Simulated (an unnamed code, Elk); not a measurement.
# YP: levels along high-symmetry lines

```
Y P
1.0
     0.00000    2.83100    2.83100
     2.83100    0.00000    2.83100
     2.83100    2.83100    0.00000
Y P
1 1
Direct
  0.50000 0.50000 0.50000
  0.00000 0.00000 0.00000
```

Atom numbers follow the list: Y1, P2.

The cell is COD entry 1537922, as deposited and not checked against the literature; nothing was relaxed.

Level of theory: DFT, PBE, all-electron APW+lo, Dirac cores, scalar-relativistic bands (Elk 11.2.3 with local patches).

Sampling and basis: a Γ-centred 10×10×10 k mesh, Fermi–Dirac smearing of 0.0544 eV, R·Kmax = 8 on the mean sphere radius, lmax = 10, no spin polarisation; Elk's stock basis has no local orbital for empty d or f shells, so empty levels can lie too high; the unnamed code's LAPW agrees with Elk's plain run of this crystal in finding no gap (where the two part, Elk's levels and gaps are left out).

Points in fractions of the reciprocal vectors of this cell: Γ (0, 0, 0), X (0.5, 0, 0.5), U (0.625, 0.25, 0.625), K (0.375, 0.375, 0.75), L (0.5, 0.5, 0.5), W (0.5, 0.25, 0.75). The path joins them by straight lines in the order Γ–X–U–K–Γ–L–W–X; legs that retrace an earlier one aren't tabulated. Energies are in eV from the Fermi level.

(1) Is there a gap?

(2) List the levels between -8 and 6 eV at the symmetry points.

Answers

(1) none: bands cross the Fermi level, a metal.

(2) 
Γ: 0.41 (×3), 1.53 (×3), 2.27 (×2), 4.50
X: -2.61, -0.67 (×2), -0.43, 3.39, 4.67, 5.04 (×2)
U: -2.61, -2.47, -1.40, 1.47, 4.45, 4.78, 4.95, 5.22
K: -2.61, -2.47, -1.40, 1.47, 4.45, 4.78, 4.95, 5.22
L: -4.24, -2.00 (×2), 4.05, 4.21 (×2), 4.53
W: -2.27 (×2), -2.25, 2.96 (×2), 4.16, 5.05, 5.22

Wall times with 2 atoms in the input: unnamed code, 12 s on one thread (processor not recorded). Some hosts were shared, so the times are rough. The unnamed code was a development build.
